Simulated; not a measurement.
VClO: computed properties

Level of theory: DFT PBEsol, scalar-relativistic, plane waves, PAW.

Cutoff 420 eV; k points 12×10×6 on the computed 6-atom cell (Γ-centred); Gaussian smearing, width 0.10 eV; collinear spin from starting moments 1.61 1.61 0 0 0 0 μB.

The structure is relaxed at this level of theory with its symmetry kept. Whether it is the stable form of this composition wasn't checked.

It takes space group Pmmn (No. 59, orthorhombic). The conventional cell has a = 3.274 Å, b = 3.831 Å, c = 8.024 Å, α = 90.00°, β = 90.00°, γ = 90.00°. Around V (site symmetry mm2) lie 4 O at 1.95 to 2.07 Å. Cl (site symmetry mm2) has 2 V at 2.34 Å as nearest neighbours. O (site symmetry mm2) is surrounded by 4 V at 1.95 to 2.07 Å.

| Property | Result |
| --- | --- |
| Volume per atom | 16.77 Å³ |
| Formation energy from the elements' standard states (uncorrected) | -1.840 eV/atom |
| Kohn–Sham band gap | none (metal) |
| Density of states at the Fermi level | 4.64 states/eV per cell |
| Löwdin character within 0.5 eV of the Fermi level | V 3d 85 %, O 2p 7 % |
| Bader charges (e) | V (2 in the cell) 1.74, Cl (2 in the cell) -0.55, O (2 in the cell) -1.19 |
| Total moment | 4.00 μB per cell |
| Site moments (μB; atoms counted from 1 over the whole cell) | V (atom 1) 1.47, V (atom 2) 1.47 |

Each cell of VClO holds layers, and where no dispersion correction was added their binding is poorly described.

Only this magnetic start was tried.

Timing: 9 of the runs behind this needed 0.98 s to 11 min of wall time each (median 3.4 min), on 2 to 4 threads of Arm Neoverse V1 (where recorded). Among them: PBEsol fixed-volume relaxation (4 runs), 3.4 to 4.1 min each on 2 threads; PBEsol cell relaxation, 11 min on 2 threads. The times give a sense of scale, and aren't a controlled comparison. Some hosts were shared, so the times are rough. The program was a development build.
